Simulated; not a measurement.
LaTe:

```
CELL_PARAMETERS angstrom
0.00000 3.21800 3.21800
3.21800 0.00000 3.21800
3.21800 3.21800 0.00000
ATOMIC_POSITIONS crystal
La 0.00000 0.00000 0.00000
Te 0.50000 0.50000 0.50000
```

```yaml
Program: an electronic-structure code
Task: relaxation of cell and atoms
Functional: r2SCAN
Potentials_or_basis: built-in PAW
Cutoff: "500 eV (not typed: the program's choice for these potentials)"
k_mesh: 7 × 7 × 7
Occupations: fermi-dirac, width 0.05 eV
Spin: no spin polarisation
```

At the start: volume 33.32 Å³/atom.

Problem. Where does the relaxation end?

Solution. It ends after 5 steps and the volume is 34.26 Å³/atom (+2.8 %); space group Fm-3m (No. 225, to 0.05 Å).

Step by step:
| step | energy change (eV) | largest force (eV/Å) | volume (Å³) |
| --- | --- | --- | --- |
| 1 | 0.0000 | 0.0000 | 66.65 |
| 2 | -0.0031 | 0.0000 | 70.09 |
| 3 | -0.0094 | 0.0000 | 68.60 |
| 4 | -0.0094 | 0.0000 | 68.53 |
| 5 | -0.0098 | 0.0000 | 68.53 |

Final structure:
```
La Te
1.0
     0.00000    3.24793    3.24793
     3.24793    0.00000    3.24793
     3.24793    3.24793    0.00000
La Te
1 1
Direct
  0.00000 0.00000 0.00000
  0.50000 0.50000 0.50000
```

Caveat: the magnetic or orbital state may not be the lowest; the plane-wave basis is chosen anew once the cell has moved, so the energies of steps on either side of that aren't comparable; the PAW data sets come from PBE, with cores solved anew for the run's functional, which leaves a small shift of forces and pressure.

Time and hardware: the r2SCAN cell relaxation behind this (2 atoms in its input) needed 12 s of wall time on 2 threads of Intel Xeon Platinum 8375C (Ice Lake), with a peak memory of 0.61 GiB. Command: `dft run input.yaml --threads 2 --pin off --max-ram 5632MiB --backend cpu --events-out ev --progress --plain --runs-dir out`. The host was shared, and the program was a development build.
